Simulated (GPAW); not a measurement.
Runs of GPAW 26.7.0 on MnRh. Symmetry: Pm-3m, No. 221, cubic system. The conventional cell has a = 3.044 Å, b = 3.044 Å, c = 3.044 Å, α = 90.00°, β = 90.00°, γ = 90.00°. Rh (site symmetry m-3m) has 8 Mn at 2.64 Å as nearest neighbours. Around Mn (site symmetry m-3m) lie 8 Rh at 2.64 Å. 

```csv
level,spin,U,spin axis theta (degrees),spin axis phi (degrees),soc after scf,pressure (GPa),moment (μB)
PBEsol,"collinear, ferromagnetic start",-,-,-,-,-8.6,4.07
PBEsol+U,"collinear, ferromagnetic start",Mn d U = 1 eV,-,-,-,-5.4,4.10
PBEsol+U,"collinear, ferromagnetic start",Mn d U = 6 eV,-,-,-,12.7,(d)
PBEsol+U,"collinear, ferromagnetic start",Mn d U = 2 eV,-,-,-,(b),(c)
PBEsol,"collinear, ferromagnetic start, SOC",-,54.7,45,second variation,-8.6,4.07
PBEsol+U,"collinear, ferromagnetic start",Mn d U = 8 eV,-,-,-,16.1,4.87
PBEsol+U,"collinear, ferromagnetic start",Mn d U = 4 eV,-,-,-,(a),4.49
PBEsol+U,"collinear, ferromagnetic start",Mn d U = 3 eV,-,-,-,3.3,4.30
```

Alike in all rows: task band structure; potentials or basis PAW data sets generated in the run's folder for this functional, pw; cell as given; k mesh 9 × 9 × 9; cutoff (eV) 600; smearing fermi-dirac 0.05 eV.

Problem. Estimate the missing entries.

Solution. (a) 7.1; (b) -1.2; (c) 4.16; (d) 4.80.

Caveats: the U is typed as a test and isn't derived for this compound (some runs); spin-orbit coupling was added after a scalar SCF, so levels and gaps hold it while energy, forces, pressure and moments don't (some runs).

Wall times with 2 atoms in the input: PBEsol+U band structure (6 runs), 73 to 96 s each; PBEsol band structure (2 runs), 85 to 99 s each. They ran on one thread of Intel Xeon Platinum 8259CL (Skylake/Cascade Lake) or Intel Xeon Platinum 8488C (Sapphire Rapids). Each time covers all that its run computed. The hosts were shared with other jobs, which can slow a run.
